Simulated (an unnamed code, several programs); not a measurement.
A 12-atom cell of ZrP2 started from a crystallographic database, relaxed with PBE in the unnamed code (plane waves, PAW): the symmetry is Pnma (No. 62, orthorhombic); a = 6.503 Å, b = 3.522 Å, c = 8.804 Å in the conventional setting, 16.80 Å³ an atom. Zr has 9 P at 2.71–2.82 Å; P has 5 Zr at 2.72–2.82 Å and 2 P at 2.75 Å; P has 4 P at 2.37–2.75 Å and 4 Zr at 2.71–2.76 Å. The cell was then scaled with its shape and fractional coordinates held, which makes it stiffer than a relaxed compression. (Simulation; spin polarisation is off.)

```tsv
V (Å³/atom)	E (meV/atom)
15.794	27.46
16.802	0.00
17.306	5.92
17.810	22.56
```

(1) Pass a cubic E = c₀ + c₁u + c₂u² + c₃u³, with u = V − 16.928 Å³, through these points.

(2) Where is the minimum, and what bulk modulus follows?

(3) Predict the energy and the pressure at the withheld volume, 16.298 Å³.

Results:

(1) c₀ = 0.38, c₁ = +6.023, c₂ = 23.736, c₃ = -2.3238 (meV and Å³).

(2) dE/du = 0 at u = -0.125, so V₀ = 16.80 Å³. B = V₀ d²E/dV² = 16.80 × (2c₂ + 6c₃u) = 16.80 × 49.210 = 827 meV/Å³, and 1 meV/Å³ is 0.16022 GPa: 132 GPa. A third-order Birch-Murnaghan fit to all five points gives 16.80 Å³ and 132 GPa.

(3) With u = -0.630: E ≈ 6.59 meV and P = −dE/dV ≈ +4.27 GPa. The run gives 6.49 meV and, from its stress, +4.24 GPa.

Timing: 5 of the runs behind this (PBE single point; inputs of 12 atoms) took 13 to 14 s of wall time each (median 14 s), on 2 threads of Arm Neoverse V1. Launch command: `dft run input.yaml --threads 2 --pin off --max-ram 3686MiB --backend cpu --events-out ev --progress --plain --runs-dir out`. The hosts were shared, so the times are rough. The unnamed code was a development build.
